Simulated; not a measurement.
**Computed properties of Cs2SnAu2S4 (Fddd)**

All numbers come from an electronic-structure code. Calculated for a static, non-magnetic cell.

Structure: an 18-atom cell of Cs2SnAu2S4 (Fddd) from a materials database, at its r2SCAN minimum. It is orthorhombic, Fddd (No. 70); a = 6.185 Å, b = 14.491 Å, c = 25.109 Å in the conventional setting, 31.26 Å³ an atom. Cs is surrounded by 8 S at 3.59–3.99 Å; Sn is surrounded by 4 S at 2.43 Å; S is surrounded by 1 Au at 2.31 Å and 1 Sn at 2.43 Å and 4 Cs at 3.59–3.99 Å; Au is surrounded by 2 S at 2.31 Å.

```
CELL_PARAMETERS angstrom
0.00000 7.24573 12.55457
3.09232 0.00000 12.55457
3.09232 7.24573 0.00000
ATOMIC_POSITIONS crystal
Cs 0.18067 0.18067 0.81933
Cs 0.06933 0.06933 0.43067
Cs 0.81933 0.81933 0.18067
Cs 0.43067 0.43067 0.06933
Sn 0.25000 0.25000 0.25000
Sn 0.00000 0.00000 0.00000
S 0.05171 0.83245 0.74760
S 0.88177 0.50240 0.41755
S 0.74760 0.36823 0.05171
S 0.50240 0.88177 0.19829
S 0.41755 0.19829 0.88177
S 0.19829 0.41755 0.50240
S 0.36823 0.74760 0.83245
S 0.83245 0.05171 0.36823
Au 0.43743 0.43743 0.56257
Au 0.68743 0.68743 0.81257
Au 0.81257 0.81257 0.68743
Au 0.56257 0.56257 0.43743
```

Relaxed lattice by functional, symmetry kept:
```csv
functional,k mesh,a (Å),b (Å),c (Å),volume (Å³/atom)
PBE,4×4×4,6.240,14.799,25.963,33.30
r2SCAN,4×4×4,6.185,14.491,25.109,31.26
```

On this one geometry the levels give:
```json
{"level": "PBE+SOC", "k mesh": "6×6×6", "gap (eV)": "1.92", "kind": "indirect", "edges": "Σ₀ → Γ", "least direct gap (eV)": "1.98"}
{"level": "r2SCAN", "k mesh": "6×6×6", "gap (eV)": "2.41", "kind": "indirect", "edges": "(0.156, 0.271, 0.438) → Γ", "least direct gap (eV)": "2.50"}
{"level": "HSE06", "k mesh": "4×4×4", "gap (eV)": "3.08", "kind": "indirect", "edges": "Γ–Σ₀ (0.80) → Γ", "least direct gap (eV)": "3.18"}
{"level": "PBE0", "k mesh": "4×4×4", "gap (eV)": "3.77", "kind": "indirect", "edges": "Γ–Σ₀ (0.80) → Γ", "least direct gap (eV)": "3.87"}
```
Wave cutoffs: 420 eV, 500 eV (r2SCAN).
Points off the special ones are mesh points or PBE's searched band edges, reused at the other levels. PBE's own run along the path (2.06 eV) came before the search for the edges and missed one, so it isn't listed.

With HSE06 the valence top lies at Γ–Σ₀ (0.80 of the way from Γ) and the conduction bottom at Γ, 3.08 eV higher; the smallest vertical gap, at Γ, is 3.18 eV.

All these functionals give a gap of the same kind, indirect.

Only the levels marked +SOC include spin-orbit coupling.

Coordinates of k points refer to the reciprocal vectors of the primitive cell of the runs.

Cost: 7 timed runs behind this (inputs of 18 atoms) took 8 s to 6.4 min of wall time each (median 14 s), on one NVIDIA H100 GPU, with 4 threads of AMD EPYC 7R13 (Zen 3). Of these: PBE band structure, 8 s; PBE relaxation, 8.6 s; r2SCAN single point, 9.8 s; r2SCAN relaxation, 17 s; HSE06 single point, 5.3 min; PBE0 single point, 6.4 min. This isn't a like-for-like benchmark. The hosts were shared, and the program was a development build.
